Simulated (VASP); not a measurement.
A run of VASP 6.6.1:

The input INCAR:

```
PREC     = Accurate       # precision mode
ENCUT    = 520            # plane-wave cutoff, eV
EDIFF    = 1E-7           # SCF threshold, eV
ISMEAR   = -1             # smearing method
SIGMA    = 0.05           # smearing width, eV
LREAL    = Auto         
LASPH    = T              # aspherical terms in the spheres
NELM     = 60             # most SCF steps
ALGO     = Normal         # electronic algorithm
ISIF     = 2              # what is computed and relaxed
LWAVE    = F              # write WAVECAR
LCHARG   = F              # write CHGCAR
GGA      = PE             # functional
NBANDS   = 74             # bands
```

Contents of KPOINTS:

```
regular mesh
0
Gamma
  2 1 2
```

File POSCAR:

```
NaHO
1.0
    6.7569000000      0.0000000000      0.0000000000
    0.0000000000      6.9589000000      0.0000000000
   -1.2882470000      0.0000000000      5.7741210000
Na H O
8 8 8
Direct
    0.3464594527      0.3767693170      0.8204885211
    0.1578948823      0.1299774390      0.1765809896
    0.3442715820      0.8780985501      0.8063738186
    0.1721232076      0.6194226099      0.1995108866
    0.8408629530      0.3759789622      0.8360406718
    0.6639236910      0.1211829456      0.1760267926
    0.8340883582      0.8755263044      0.8234846481
    0.6707107903      0.6314647430      0.1790229197
    0.4866385691      0.3269769648      0.3787069928
    0.0404935597      0.1130063659      0.5849894729
    0.4599645766      0.8732989409      0.3895484698
   -0.0126639270      0.5868743623      0.6302604327
    0.9622276592      0.4005949216      0.3933066176
    0.5611762331      0.1099742775      0.5981862867
    0.9628192191      0.8486255012      0.4253634449
    0.5008189797      0.6378163215      0.6101188389
    0.4158730233      0.3696130136      0.2307883745
    0.0919855973      0.1235396399      0.7598212784
    0.4279811742      0.8791331963      0.2247441645
    0.0777222334      0.6333615945      0.7688442968
    0.9146210356      0.3648134044      0.2289179600
    0.5816721926      0.1235827501      0.7569983379
    0.9272404398      0.8798517007      0.2531121187
    0.5927395254      0.6224546983      0.7619514728
```

Potentials or basis: VASP PAW PBE potentials, release 64 (Na_pv, H, O).

Run with:

```bash
$ cat potpaw_PBE.64/Na_pv/POTCAR potpaw_PBE.64/H/POTCAR potpaw_PBE.64/O/POTCAR > POTCAR
$ mpirun -np 1 vasp_std > vasp.out
```

Hardware: 1 thread of Intel(R) Xeon(R) 6975P-C (Granite Rapids), with other jobs on the host.

Problem. Estimate the wall time of this run.

Solution. Wall time 74 s on 1 thread of Intel(R) Xeon(R) 6975P-C (Granite Rapids) (shared host), peak memory 0.34 GiB. Counts: scf iterations 17, k points 4.
